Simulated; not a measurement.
## CuI: the effect of target pressure

Crystal: CuI.

```
I Cu
1.0
     4.31000    0.00000    0.00000
    -2.15500    3.73257    0.00000
     0.00000    0.00000    7.09000
I Cu
2 2
Direct
  0.66667 0.33333 0.88500
  0.33333 0.66667 0.38500
  0.66667 0.33333 0.50000
  0.33333 0.66667 0.00000
```

Measurements of this composition are mostly on another form, of space group No. 216.

Alike in all runs:

| Quantity | Value |
| --- | --- |
| Program | unnamed code |
| Task | relaxation of cell and atoms |
| Functional | PBEsol |
| Potentials or basis | all-electron LAPW, scalar-relativistic |
| Basis error allowed | 0.002 eV/atom |
| k mesh | 7 × 7 × 4 |
| Occupations | fermi-dirac, width 0.05 eV |
| Spin | no spin polarisation |

Each run relaxes the cell or the atoms first.

| target pressure | relaxed volume (Å³/atom) | gap on the mesh (eV) |
| --- | --- | --- |
| 0 GPa | 26.20 | 1.22 |
| 5 GPa | 24.12 | 1.47 |
| 10 GPa | 22.73 | 1.65 |
| 20 GPa | 20.84 | 1.90 |
| 30 GPa | ? | ? |

Question: What does the run with target pressure 30 GPa give?

Answer: Relaxed volume 19.52 Å³/atom; gap on the mesh 1.71 eV.

Worked out: In Murnaghan's law V^(-B') rises as a straight line in P. The other rows fit best with B' = 4.5, V0 = 26.20 Å³/atom and B0 = 50 GPa, which gives 19.59 Å³/atom at 30 GPa, against the run's 19.52. A parabola through the other rows of the gap on the mesh, of slope -0.004 eV per GPa there, extrapolates to 1.95 eV, against the run's 1.71.

Caveats: spin-orbit coupling is left out, which moves the levels of the heavy elements; an odd mesh through Γ misses points on the zone boundary, where band edges often lie; the volume moved by over 15 % (some runs).

Timing: 5 timed runs behind this (PBEsol cell relaxation; inputs of 4 atoms) needed 1.9 to 3.8 min of wall time each (median 2.8 min), on 2 threads of Arm Neoverse V2. Launch command: `dft run input.yaml --threads 2 --pin off --max-ram 8192MiB --backend cpu --events-out ev --progress --plain --runs-dir out`. The hosts were shared, and the program was a development build.
